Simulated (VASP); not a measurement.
# AlN: how does this run end? (excitons with model screening)

AlN, F-43m (no. 216), 2 atoms in the cell. PBE, BSE with a model dielectric function; PAW potentials Al_GW, N_GW (PBE set).

INCAR.step1:
```
EDIFF = 1E-8 ; ENCUT = 420
ISMEAR = 0 ; KPAR = 4
LASPH = T ; LCHARG = F
LEPSILON = T ; LRPA = T
LWAVE = F ; PREC = Accurate
SIGMA = 0.02
```

INCAR.step2, as INCAR.step1 but for:
```
- LEPSILON = T
- LRPA = T
- LWAVE = F
+ LWAVE = T
```

INCAR.step3, as INCAR.step2 but for:
```
- EDIFF = 1E-8
+ ALGO = Exact
+ EDIFF = 1E-7
+ ISTART = 1
+ LOPTICS = T
+ NBANDS = 64
+ NEDOS = 2000
+ NELM = 1
```

INCAR.step4:
```
ALGO = EVGW0 ; ENCUT = 420
ENCUTGW = 120 ; ISMEAR = 0
ISTART = 1 ; KPAR = 4
LASPH = T ; LCHARG = F
LWAVE = T ; NBANDS = 64
NBANDSGW = 20 ; NELMGW = 1
NOMEGA = 96 ; OMEGAMAX = 30
PREC = Accurate ; PRECFOCK = Fast
SIGMA = 0.02
```

INCAR.step5:
```
EDIFF = 1E-7 ; ENCUT = 420
ISMEAR = 0 ; KPAR = 4
LASPH = T ; LCHARG = F
LOPTICS = T ; LWAVE = T
NBANDS = 16 ; NEDOS = 2000
PREC = Accurate ; SIGMA = 0.02
```

INCAR.step6:
```
AEXX = 0.2329 ; ALGO = TDHF
ANTIRES = 0 ; CSHIFT = 0.15
EDIFF = 1E-7 ; ENCUT = 420
ENCUTGW = 120 ; HFSCREEN = 1.42
IBSE = 2 ; ISMEAR = 0
ISTART = 1 ; KPAR = 4
LADDER = F ; LASPH = T
LCHARG = F ; LFXC = F
LHARTREE = T ; LHFCALC = T
LMODELHF = T ; LWAVE = F
NBANDS = 16 ; NBANDSO = 3
NBANDSV = 4 ; NBSEEIG = 4
NOMEGA = 1000 ; OMEGAMAX = 25
PREC = Accurate ; PRECFOCK = Normal
SCISSOR = 1.168 ; SIGMA = 0.02
```

KPOINTS.step1:
```
k-points
0
Gamma
  10 10 10
```

KPOINTS.step2:
```
k-points
0
Gamma
  4 4 4
```

KPOINTS.step5:
```
Automatic mesh
0
Gamma
  6 6 6
  0 0 0
```

POSCAR:
```
AlN
1.0
    0.0000000000      2.1839935596      2.1839935596
    2.1839935596      0.0000000000      2.1839935596
    2.1839935596      2.1839935596      0.0000000000
Al N
1 1
Direct
    0.0000000000      0.0000000000      0.0000000000
    0.2500000000      0.2500000000      0.2500000000
```

Commands (each step's output is kept before the next begins):
```
cat potpaw_PBE.64/Al_GW/POTCAR potpaw_PBE.64/N_GW/POTCAR > POTCAR
cp INCAR.step1 INCAR
cp KPOINTS.step1 KPOINTS
mpirun -np 4 vasp_std > vasp.out
rm WAVECAR CHG
cp INCAR.step2 INCAR
cp KPOINTS.step2 KPOINTS
mpirun -np 4 vasp_std > vasp.out
cp INCAR.step3 INCAR
mpirun -np 4 vasp_std > vasp.out
cp INCAR.step4 INCAR
mpirun -np 4 vasp_std > vasp.out
rm W*.tmp WAVECAR CHG WAVEDER
cp INCAR.step5 INCAR
cp KPOINTS.step5 KPOINTS
mpirun -np 4 vasp_std > vasp.out
cp INCAR.step6 INCAR
mpirun -np 4 vasp_std > vasp.out
```

## Answer

The run ends normally, but its results are wrong: first bright excitation 5.354 in place of 4.739 eV; spectrum broadened by 0.3 eV (imaginary part of ε) off by up to 84 % of the largest value.

Cause: electron-hole attraction switched off. LADDER = False leaves out the attraction between electron and hole, which lowers and sharpens the first peaks.

Changes that mend it:
```
(step 6)
- LADDER = False
+ LADDER = True
```

The working inputs serve as the yardstick here. Their own meshes and cutoffs needn't be converged.

Run times: 3 timed runs behind this (inputs of 2 atoms) needed 3.5 min to 2.3 h of wall time each, on 4 MPI ranks of AMD EPYC 7571. Of these: PBE relaxation, 2.3 h. The hosts were shared with other jobs, which can slow a run.
